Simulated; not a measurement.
## AgPt3 (Pm-3m): electronic heat capacity and spin susceptibility from the density of states

The calculation used DFT r2SCAN, scalar-relativistic, plane waves, PAW.

Settings: cutoff 500 eV, Γ-centred mesh 10×10×10 on the computed 4-atom cell, Gaussian smearing of 0.10 eV; no spin polarisation.

Relaxed cell: Pm-3m, a = 3.969 Å, b = 3.969 Å, c = 3.969 Å, α = 90.00°, β = 90.00°, γ = 90.00°, 4 atoms in the primitive cell. Whether it is the stable form of this composition wasn't checked.

The density of states at the Fermi level is 5.176 states/eV in the cell of 4 atoms (1 formula unit; both spins, tetrahedra on a 15×15×15 mesh). Averaged over bins of 0.1 eV the density runs from 2.7 to 3.8 states/eV within 0.2 eV of the Fermi level, so the figure hangs on the exact place of that level.

Question: What Sommerfeld coefficient and Pauli susceptibility does this give?

Answer: Per formula unit N(E_F) = 5.176 states/eV. γ = (π²/3) k_B² N(E_F) N_A = 2.357 mJ/(mol K²) per state/eV, so γ = 12.2 mJ/(mol K²), a mole of formula units. χ_P = μ_B² N(E_F) N_A = 3.23×10⁻⁵ emu/mol per state/eV gives 16.7×10⁻⁵ emu/mol. This is the bare band result: a measured γ of the same phase is as a rule larger by a factor 1 + λ from phonons and spin fluctuations, the spin part of χ is larger by the Stoner factor, and a measured χ also holds orbital and core terms. N(E_F) at one energy is sensitive to the mesh where the density of states has sharp peaks.

Spin-orbit coupling is left out, which matters for the bands of heavy elements.

Cost: 1 run of about 1.2 core-minutes, on Arm Neoverse V1 (shared hosts).